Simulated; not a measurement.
Input of a run:

The input input.yaml:

```yaml
crystal:
  lattice: { a: 5.60598514, b: 5.60598514, c: 5.60598514, alpha: 90.0, beta: 90.0, gamma: 90.0 }
  space_group: 225
  reduce_to_primitive: true
  atoms:
    - { symbol: As, wyckoff: "4b", position: [0.5, 0.0, 0.0], spin: 1.0 }
    - { symbol: Sc, wyckoff: "4a", position: [0.0, 0.0, 0.0] }
hamiltonian:
  xc: lda
  pseudopotentials: { kind: paw }
magnetization:
  spin_polarized: true
  initial_magnetization: 1.0
  spin_locking: { lock_magnetization: hard }
kpoints:
  mp_grid: { grid: [8, 8, 8] }
scf:
  occupations: { method: fermi_dirac, width: 0.01 }
  n_extra_bands: 6
output:
  forces: true
  stress: true
  eigenvalues: true
  dos: { projected: true, de: 0.05, nscf_kmesh: { grid: [12, 12, 12] } }
  write_density: true
  write_potential: true
  elf: true
  volumetric_format: npy
```

Potentials or basis: built-in PAW.

Command:

```console
$ dft run input.yaml --threads 1 --pin off --max-ram 2560MiB --backend cpu --events-out ev --progress --plain --runs-dir out
```

Task: Predict the pressure.

Result: -8.7 GPa.

Caveat: the total moment is fixed, so each spin has its own Fermi level; the PAW data sets come from PBE, with cores solved anew for the run's functional, which leaves a small shift of forces and pressure; the thresholds are loose for stress.

Run time: the run behind this (2 atoms in its input) took 5.4 s of wall time on one thread of AMD EPYC 7B13 (Zen 3), with a peak memory of 0.4 GiB. The host was shared, and the program was a development build.
